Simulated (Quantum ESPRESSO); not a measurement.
# Ni3Sn (Fm-3m) in Quantum ESPRESSO: single point with PBE

Aim: the single point of Ni3Sn with PBE.

Program: Quantum ESPRESSO 7.5. These are calculated values, not measurements. Logs are shortened: lines on timing, memory, paths and dates and some standing lists are left out, and cuts for length are marked.

**1. The crystal as given**

The structure is cubic, space group Fm-3m (No. 225). The conventional cell has a = 5.980 Å, b = 5.980 Å, c = 5.980 Å, α = 90.00°, β = 90.00°, γ = 90.00°. Sn (site symmetry m-3m) has 8 Ni at 2.59 Å as nearest neighbours. Around Ni (site symmetry -43m) lie 4 Sn at 2.59 Å and 4 Ni at 2.59 Å. Around Ni (site symmetry m-3m) lie 8 Ni at 2.59 Å.

**2. Single point, PBE, collinear spin, ferromagnetic start**

File pw.in:

```
&CONTROL
  calculation = 'scf'
  prefix = 'pwscf'
  outdir = './tmp'
  pseudo_dir = './pseudo'
  tprnfor = .true.
  tstress = .true.
  disk_io = 'nowf'
/
&SYSTEM
  ibrav = 0
  nat = 4
  ntyp = 2
  ecutwfc = 60
  ecutrho = 480
  nbnd = 48
  occupations = 'smearing'
  smearing = 'fd'
  degauss = 0.00367493
  nspin = 2
  starting_magnetization(1) = 0
  starting_magnetization(2) = 0.1389
/
&ELECTRONS
  conv_thr = 8d-10
  electron_maxstep = 120
  mixing_beta = 0.3
/
ATOMIC_SPECIES
Sn   118.7100 Sn_pbe_v1.uspp.F.UPF
Ni    58.6934 ni_pbe_v1.4.uspp.F.UPF
CELL_PARAMETERS angstrom
   0.0000000000    2.9900000000    2.9900000000
   2.9900000000    0.0000000000    2.9900000000
   2.9900000000    2.9900000000    0.0000000000
ATOMIC_POSITIONS crystal
Sn     0.0000000000    0.0000000000    0.0000000000
Ni     0.7500000000    0.7500000000    0.7500000000
Ni     0.2500000000    0.2500000000    0.2500000000
Ni     0.5000000000    0.5000000000    0.5000000000
K_POINTS automatic
8 8 8 0 0 0
```

Potentials or basis: SSSP 1.3 efficiency PBE.

Launch:

```
$ OMP_NUM_THREADS=1 pw.x -in pw.in > pw.out
```

pw.out:

```text
This program is part of the open-source Quantum ESPRESSO suite
     for quantum simulation of materials; please cite
[... 9 lines left out ...]
     --------------------
     sticks:   dense  smooth     PW     G-vecs:    dense   smooth      PW
     Sum        2107    1057    313                64071    22659    3695

     Using Slab Decomposition

     bravais-lattice index     =            0
     lattice parameter (alat)  =       7.9907  a.u.
     unit-cell volume          =     360.7781 (a.u.)^3
     number of atoms/cell      =            4
     number of atomic types    =            2
     number of electrons       =        68.00
     number of Kohn-Sham states=           48
     kinetic-energy cutoff     =      60.0000  Ry
     charge density cutoff     =     480.0000  Ry
     scf convergence threshold =      8.0E-10
     mixing beta               =       0.3000
     number of iterations used =            8  plain     mixing
     Exchange-correlation=  SLA  PW   PBX  PBC
                           (   1   4   3   4   0   0   0)

     celldm(1)=   7.990704  celldm(2)=   0.000000  celldm(3)=   0.000000
     celldm(4)=   0.000000  celldm(5)=   0.000000  celldm(6)=   0.000000

     crystal axes: (cart. coord. in units of alat)
               a(1) = (   0.000000   0.707107   0.707107 )
               a(2) = (   0.707107   0.000000   0.707107 )
               a(3) = (   0.707107   0.707107   0.000000 )

     reciprocal axes: (cart. coord. in units 2 pi/alat)
               b(1) = ( -0.707107  0.707107  0.707107 )
               b(2) = (  0.707107 -0.707107  0.707107 )
               b(3) = (  0.707107  0.707107 -0.707107 )

     PseudoPot. # 1 for Sn read from file:
     Sn_pbe_v1.uspp.F.UPF
     Pseudo is Ultrasoft + core correction, Zval = 14.0
     Generated by new atomic code, or converted to UPF format
     Using radial grid of  891 points,  6 beta functions with:
                l(1) =   0
                l(2) =   0
                l(3) =   1
                l(4) =   1
                l(5) =   2
                l(6) =   2
     Q(r) pseudized with  6 coefficients,  rinner =    1.200   1.200   1.200
                                                       1.200   1.200

     PseudoPot. # 2 for Ni read from file:
     ni_pbe_v1.4.uspp.F.UPF
     Pseudo is Ultrasoft + core correction, Zval = 18.0
     Generated by new atomic code, or converted to UPF format
     Using radial grid of  865 points,  6 beta functions with:
                l(1) =   0
                l(2) =   0
                l(3) =   1
                l(4) =   1
                l(5) =   2
                l(6) =   2
     Q(r) pseudized with 10 coefficients,  rinner =    0.980   0.980   0.980
                                                       0.980   0.980

[... 288 lines left out ...]
    23.0568  23.4254  23.4254  23.4254  28.2234  28.2234  29.9870  37.4955
[... 228 lines left out ...]
   -86.2198 -86.2196 -85.9806 -46.6555 -46.6510 -46.6463 -46.6462 -46.6385
   -46.6365 -46.3951 -46.3950 -46.3928  -4.6631  -4.6630  -4.6482  -4.6123
    -4.6021   8.3232  11.2107  11.8043  13.1097  13.7697  14.3234  14.4794
    14.5745  14.9064  14.9664  15.0210  15.2875  15.8091  15.9200  16.0523
    16.2065  16.3133  16.5662  16.9686  20.9346  22.6402  23.2995  25.0326
    26.2825  26.5680  28.0069  29.9741  32.0141  32.0342  32.8631  33.3464

          k =-0.7071 0.1768-0.0000 (  2842 PWs)   bands (ev):

   -86.2200 -86.2194 -85.9806 -46.6568 -46.6536 -46.6516 -46.6397 -46.6366
   -46.6358 -46.3974 -46.3932 -46.3924  -4.6773  -4.6501  -4.6444  -4.6187
    -4.5976   8.6071  10.8567  12.6090  12.7504  13.9705  14.3375  14.3900
    14.5128  14.6878  14.9746  15.1617  15.4753  15.6766  15.8891  16.0212
    16.1595  16.1616  16.2819  16.2983  20.1685  20.9315  25.4500  26.1056
    28.2789  29.2327  29.5340  30.4000  31.1146  31.2576  31.2998  31.3376

          k =-0.7071 0.3536 0.0000 (  2832 PWs)   bands (ev):

   -86.2197 -86.2197 -85.9806 -46.6572 -46.6512 -46.6467 -46.6467 -46.6362
   -46.6361 -46.3952 -46.3952 -46.3924  -4.6637  -4.6637  -4.6444  -4.6150
    -4.6003   8.6678  11.5824  11.5824  12.4640  13.9244  14.3775  14.3775
    14.5452  14.8793  14.8793  15.1605  15.4009  15.8837  15.9565  15.9882
    15.9882  16.2749  16.2749  16.3402  22.2036  22.6242  23.1322  23.1322
    28.8511  28.8511  29.6002  30.4928  30.5853  31.0104  31.2668  31.2668

 ------ SPIN DOWN ----------

          k = 0.0000 0.0000 0.0000 (  2741 PWs)   bands (ev):

   -86.2214 -86.2187 -85.9805 -46.6497 -46.6497 -46.6497 -46.6413 -46.6413
   -46.6413 -46.3949 -46.3949 -46.3949  -4.6663  -4.6663  -4.6663  -4.6109
    -4.6109   5.6440  13.2514  13.2514  13.2514  13.7524  13.7524  14.6351
    14.6351  14.6351  15.8138  15.8138  15.8138  15.9971  15.9971  16.0710
    16.0710  19.8439  20.5681  20.5681  20.5681  21.6923  21.6923  21.6923
    23.0568  23.4253  23.4253  23.4253  28.2234  28.2234  29.9870  37.4955
[... 228 lines left out ...]
   -86.2200 -86.2197 -85.9808 -46.6557 -46.6512 -46.6465 -46.6463 -46.6387
   -46.6366 -46.3953 -46.3952 -46.3930  -4.6631  -4.6630  -4.6482  -4.6123
    -4.6021   8.3232  11.2106  11.8043  13.1097  13.7696  14.3232  14.4792
    14.5744  14.9063  14.9663  15.0209  15.2874  15.8090  15.9199  16.0522
    16.2063  16.3131  16.5661  16.9685  20.9345  22.6401  23.2994  25.0325
    26.2824  26.5679  28.0068  29.9740  32.0140  32.0342  32.8631  33.3463

          k =-0.7071 0.1768-0.0000 (  2842 PWs)   bands (ev):

   -86.2201 -86.2196 -85.9809 -46.6570 -46.6537 -46.6518 -46.6398 -46.6367
   -46.6359 -46.3976 -46.3934 -46.3926  -4.6773  -4.6501  -4.6444  -4.6187
    -4.5976   8.6071  10.8567  12.6089  12.7503  13.9704  14.3374  14.3899
    14.5126  14.6876  14.9744  15.1616  15.4752  15.6765  15.8889  16.0211
    16.1594  16.1614  16.2817  16.2981  20.1684  20.9314  25.4499  26.1056
    28.2788  29.2327  29.5340  30.3999  31.1145  31.2575  31.2998  31.3375

          k =-0.7071 0.3536 0.0000 (  2832 PWs)   bands (ev):

   -86.2198 -86.2198 -85.9809 -46.6573 -46.6514 -46.6468 -46.6468 -46.6363
   -46.6363 -46.3954 -46.3954 -46.3926  -4.6637  -4.6637  -4.6444  -4.6150
    -4.6004   8.6678  11.5824  11.5824  12.4640  13.9243  14.3774  14.3774
    14.5450  14.8791  14.8791  15.1604  15.4007  15.8836  15.9564  15.9880
    15.9880  16.2748  16.2748  16.3400  22.2035  22.6241  23.1322  23.1322
    28.8510  28.8510  29.6001  30.4928  30.5853  31.0103  31.2668  31.2668

     the Fermi energy is    16.6256 ev

!    total energy              =   -1193.11489872 Ry
     estimated scf accuracy    <          7.8E-10 Ry
     smearing contrib. (-TS)   =      -0.00219348 Ry
     internal energy E=F+TS    =   -1193.11270524 Ry

     The total energy is F=E-TS. E is the sum of the following terms:
     one-electron contribution =    -673.65613135 Ry
     hartree contribution      =     383.58551166 Ry
     xc contribution           =    -154.57032882 Ry
     ewald contribution        =    -748.47175674 Ry

     total magnetization       =    -0.00 Bohr mag/cell
     absolute magnetization    =     0.00 Bohr mag/cell

     convergence has been achieved in  21 iterations

     Forces acting on atoms (cartesian axes, Ry/au):

     atom    1 type  1   force =    -0.00000000   -0.00000000    0.00000000
     atom    2 type  2   force =     0.00000000    0.00000000    0.00000000
     atom    3 type  2   force =    -0.00000000   -0.00000000   -0.00000000
     atom    4 type  2   force =    -0.00000000    0.00000000    0.00000000

     Total force =     0.000000     Total SCF correction =     0.000000

     Computing stress (Cartesian axis) and pressure

          total   stress  (Ry/bohr**3)                   (kbar)     P=      -31.07
  -0.00021118   0.00000000   0.00000000          -31.07        0.00        0.00
   0.00000000  -0.00021118   0.00000000            0.00      -31.07        0.00
   0.00000000   0.00000000  -0.00021118            0.00        0.00      -31.07

=------------------------------------------------------------------------------=
   JOB DONE.
=------------------------------------------------------------------------------=
```

Wall time 4.6 min (1 thread of Arm Neoverse V2, shared host); peak memory 0.39 GiB.

What came out:

* Free energy: -16233.1552 eV
* Pressure: -3.1 GPa
* Band gap on the k mesh: none (metal or under the smearing width)
* Net moment: 0.00 μB per cell
* Absolute moment: 0.00 μB per cell
* Valence electrons inside the program's atomic spheres: Sn 11.23; Ni 16.92, 16.84

Caveat: the starting moments collapsed, and a magnetic state may lie lower.
